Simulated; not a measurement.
# How much do the gradients of VCl3O depend on the method?

Cell: a computed structure from the Materials Project (it need not be an observed phase).

Space group Pnma (No. 62); a = 4.9640, b = 9.3769, c = 11.5330 Å.

```csv
site,Wyckoff,site symmetry,x,y,z
V,4c,.m.,0.8576,0.7500,0.5459
Cl5,4c,.m.,0.7416,0.7500,0.3674
Cl9,8d,1,0.7769,0.0611,0.1315
O,4c,.m.,0.1769,0.7500,0.5506
```

One atom of each set is listed.

First run. The numbers come from a DFT calculation (PBE, plane waves and PAW, scalar-relativistic, 420 eV cutoff, Γ-centred 5×3×2 k-points, Fermi–Dirac smearing 0.02 eV).

```tsv
site	V_zz (10²¹ V/m²)	η
V	-4.75	0.07
Cl5	9.97	0.92
Cl9	-9.85	1.00
O	-1.70	0.04
```

Second run. The same atoms and settings, except that the functional is r2SCAN and the cutoff is 500 eV.

Task: What does the second run give?

Result: 

```json
{"site": "V", "V_zz": "-4.58", "η": "0.08", "change of V_zz": "+0.17"}
{"site": "Cl5", "V_zz": "10.09", "η": "0.87", "change of V_zz": "+0.12"}
{"site": "Cl9", "V_zz": "9.96", "η": "0.95", "change of V_zz": "–"}
{"site": "O", "V_zz": "-1.24", "η": "0.07", "change of V_zz": "+0.46"}
```

The largest change of V_zz along a kept axis is on O, from -1.70 to -1.24. In per cent, |V_zz| changes by -4 on V, +1 on Cl, -27 on O (all sites that start above 0.5, bar those whose gradient vanishes or changes sign or whose main axis turns by over 40°). On Cl9 the largest principal value lies along another axis in the second run, so the two V_zz can't be compared directly.

For the first run: The largest force is 0.6 eV/Å, so the atoms aren't at the calculated equilibrium and relaxing them would move these values.
For the second run: The largest force is 1.2 eV/Å, so the atoms aren't at the calculated equilibrium and relaxing them would move these values.

Run times: of two timed runs behind this (inputs of 20 atoms), the shorter took 43 s of wall time and the longer 84 s, on one thread of Intel Xeon Platinum 8375C (Ice Lake). Launch command: `dft run input.yaml --threads 1 --pin off --max-ram 2560MiB --backend cpu --events-out ev --progress --plain --runs-dir out`. The hosts were shared with other jobs. The program was a development build.
